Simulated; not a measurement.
**Ga2AsP: an axial (c/a) deformation path**

One table from this session's results is given with a row withheld; the runs are named, their logs left out.

Method: DFT LDA, scalar-relativistic, plane waves, PAW.

### Starting point

The structure is trigonal, space group R3m (No. 160). The conventional cell has a = 3.930 Å, b = 3.930 Å, c = 19.252 Å, α = 90.00°, β = 90.00°, γ = 120.00°. Around Ga (site symmetry 3m) lie 3 P at 2.39 Å and 1 As at 2.45 Å. Ga (site symmetry 3m) has 1 P at 2.36 Å and 3 As at 2.42 Å as nearest neighbours. Around P (site symmetry 3m) lie 4 Ga at 2.36 to 2.39 Å. Around As (site symmetry 3m) lie 4 Ga at 2.42 to 2.45 Å.

Structure file:

```cif
data_structure
_symmetry_space_group_name_H-M 'P 1'
_symmetry_Int_Tables_number 1
_cell_length_a 6.8066
_cell_length_b 6.8066
_cell_length_c 6.8066
_cell_angle_alpha 33.561
_cell_angle_beta 33.561
_cell_angle_gamma 33.561
_cell_volume 85.84
loop_
_atom_site_label
_atom_site_type_symbol
_atom_site_fract_x
_atom_site_fract_y
_atom_site_fract_z
_atom_site_occupancy
Ga1 Ga 0.99756 0.99756 0.99756 1
Ga2 Ga 0.50249 0.50249 0.50249 1
P1 P 0.62502 0.62502 0.62502 1
As1 As 0.12493 0.12493 0.12493 1
```

The structure comes from the Materials Project (structure only).

The first run:

The input, input.yaml:

```yaml
crystal:
  lattice:
    - [1.965109438, 1.134556463, 6.4172648725]
    - [-1.965109438, 1.134556463, 6.4172648725]
    - [0.0, -2.2691129261, 6.4172648725]
  atoms:
    - { symbol: Ga, position: [0.9975557, 0.9975557, 0.9975557] }
    - { symbol: Ga, position: [0.50249104, 0.50249104, 0.50249104] }
    - { symbol: P, position: [0.62501978, 0.62501978, 0.62501978] }
    - { symbol: As, position: [0.12493347, 0.12493347, 0.12493347] }
basis:
  ecutwfc: 420
kpoints:
  mp_grid: { grid: [6, 6, 6] }
hamiltonian:
  xc: lda
scf:
  occupations: { method: gaussian, width: 0.1 }
output:
  forces: true
  stress: true
  eigenvalues: true
```

The run is started by

```console
dft run input.yaml --threads 1 --pin off --max-ram 2560MiB --backend cpu --events-out ev --progress --plain --runs-dir out
```

Steps of the session up to this table: Quick check of gap, pressure and forces; The undisturbed cell; Point ρ = 0.850; Point ρ = 1.200; ρ = 0.920; At ρ = 1.100; Point ρ = 0.960; Point ρ = 1.050; Point ρ = 0.800; Point ρ = 1.300.

One table of the session follows, with a row left open; its other results are not shown here.

The scan, with free energies counted from the undisturbed cell:

| ρ | ΔE (meV/atom) | pressure (GPa) | gap on the mesh (eV) |
| --- | --- | --- | --- |
| 0.800 | 428.5 | 4.9 | 0.00 |
| 0.850 | ? | ? | ? |
| 0.920 | 52.2 | -1.6 | 0.47 |
| 0.960 | 11.8 | -2.3 | 0.71 |
| 1.000 | 0.0 | -2.5 | 0.80 |
| 1.050 | 16.4 | -2.2 | 0.67 |
| 1.100 | 59.5 | -1.5 | 0.38 |
| 1.200 | 200.0 | 1.2 | 0.00 |
| 1.300 | 375.8 | 4.4 | 0.00 |

**Question.** Estimate the row for ρ = 0.850.

Worked estimate for «ΔE (meV/atom)». A straight line through the neighbours (0.800, 428.5) and (0.920, 52.2) gives 428.5 + (52.2 − 428.5) × (0.850 − 0.800) / (0.920 − 0.800) = 271.7; a parabola fitted to 3 rows on both sides gives 225.2.

As computed: ΔE (meV/atom): 214.8; pressure (GPa): 1.2; gap on the mesh (eV): 0.08. In «ΔE (meV/atom)» the line misses by +56.9 and the parabola by +10.4.

Where the gap reads zero, the mesh chosen for the insulator is on the coarse side.

Run times: 10 of the runs behind this (LDA single point; inputs of 4 atoms) needed 13 to 17 s of wall time each (median 15 s), on one thread of Intel Xeon at 2.5 GHz (Skylake/Cascade Lake). The hosts were shared with other jobs. The program was a development build.
